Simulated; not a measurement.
# PbSe: the effect of functional

Crystal: PbSe.

```
CELL_PARAMETERS angstrom
3.83412 0.00000 0.00000
0.00000 3.83412 0.00000
0.00000 0.00000 3.83412
ATOMIC_POSITIONS crystal
Pb 0.00000 0.00000 0.00000
Se 0.50000 0.50000 0.50000
```

Measurements of this composition are mostly on another form, of space group No. 225.

The cell isn't the ideal one: volume scaled by 1.04.

Alike in all runs:

| Property | Result |
| --- | --- |
| Program | unnamed code |
| Task | single point |
| Potentials or basis | all-electron LAPW, scalar-relativistic |
| Cutoff | 150 eV (chosen from the basis error) |
| Basis error allowed | 0.001 eV/atom |
| k mesh | 7 × 7 × 7 |
| Occupations | fermi-dirac, width 0.05 eV |
| Spin | no spin polarisation |

```csv
functional,pressure (GPa)
LDA,-6.2
PBEsol,?
r2SCAN,-2.5
```

Problem. What does the run with functional PBEsol give?

Solution. Pressure -4.7 GPa.

Wall times with 2 atoms in the input: LDA single point, 7.4 s; PBEsol single point, 7.6 s; r2SCAN single point, 11 s. They ran on one thread of Arm Neoverse V1. This isn't a like-for-like benchmark. The hosts were shared, so the times are rough. The program was a development build.
